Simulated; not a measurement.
# LaSc3B4O12: field gradients at two levels of theory

Cell: a Materials Project structure (computed, not necessarily an observed phase).

```cif
data_LaSc3B4O12
_symmetry_space_group_name_H-M 'R32:H'
_symmetry_Int_Tables_number 155
_cell_length_a 9.6237
_cell_length_b 9.6237
_cell_length_c 8.5183
_cell_angle_alpha 90.000
_cell_angle_beta 90.000
_cell_angle_gamma 120.000
loop_
_atom_site_label
_atom_site_type_symbol
_atom_site_symmetry_multiplicity
_atom_site_Wyckoff_symbol
_atom_site_fract_x
_atom_site_fract_y
_atom_site_fract_z
La La 3 a 0.0000 0.0000 0.0000
Sc Sc 9 d 0.1604 0.8271 0.3333
B5 B 9 e 0.4885 0.0000 0.5000
B7 B 3 b 0.0000 0.0000 0.5000
O9 O 18 f 0.1922 0.0113 0.1842
O11 O 9 e 0.8553 0.8553 0.5000
O14 O 9 e 0.0000 0.6328 0.5000
```

One atom of each set is listed; the run and its k-mesh use a cell of 20 atoms with edges of 6.24, 6.24, 6.24 Å.

First run. Method: Kohn–Sham DFT, PBE, plane waves and PAW, scalar-relativistic, 420 eV cutoff, Γ-centred 4×4×4 k-points, Fermi–Dirac smearing 0.02 eV.

```csv
site,V_zz (10²¹ V/m²),η
La,-26.3,0.00
Sc,-4.70,0.39
B5,2.52,0.04
B7,2.53,0.00
O9,-6.16,0.84
O11,-5.85,0.63
O14,-5.42,0.92
```

Second run. The same atoms and settings, except that the functional is r2SCAN and the cutoff is 500 eV.

Task: What does the second run give?

Result: 

| site | V_zz | η | change of V_zz |
| --- | --- | --- | --- |
| La | -27.0 | 0.00 | -0.71 |
| Sc | -4.69 | 0.41 | +0.01 |
| B5 | 2.65 | 0.03 | +0.13 |
| B7 | 2.66 | 0.00 | +0.13 |
| O9 | -6.26 | 0.86 | -0.10 |
| O11 | -5.92 | 0.66 | -0.07 |
| O14 | -5.55 | 0.93 | -0.13 |

The largest change of V_zz is on La, from -26.3 to -27.0. In per cent, |V_zz| changes by +3 on La, 0 on Sc, +5 on B, +1 to +2 on O (all sites that start above 0.5).

Without spin–orbit coupling (the program notes it for La) the gradients can shift by some per cent, and by up to a factor of two, as the program warns.
For the second run: At this cell the principal stresses reach 5 GPa in size with r2SCAN, which can matter for small gradients. The largest force is 0.4 eV/Å, so the atoms aren't at the calculated equilibrium and relaxing them would move these values.

Time and hardware: of two timed runs behind this (inputs of 20 atoms), the shorter took 20 s of wall time and the longer 39 s, on one thread of Intel Xeon 6975P-C (Granite Rapids). Launch command: `dft run input.yaml --threads 1 --pin off --max-ram 2560MiB --backend cpu --events-out ev --progress --plain --runs-dir out`. The hosts were shared with other jobs. The program was a development build.
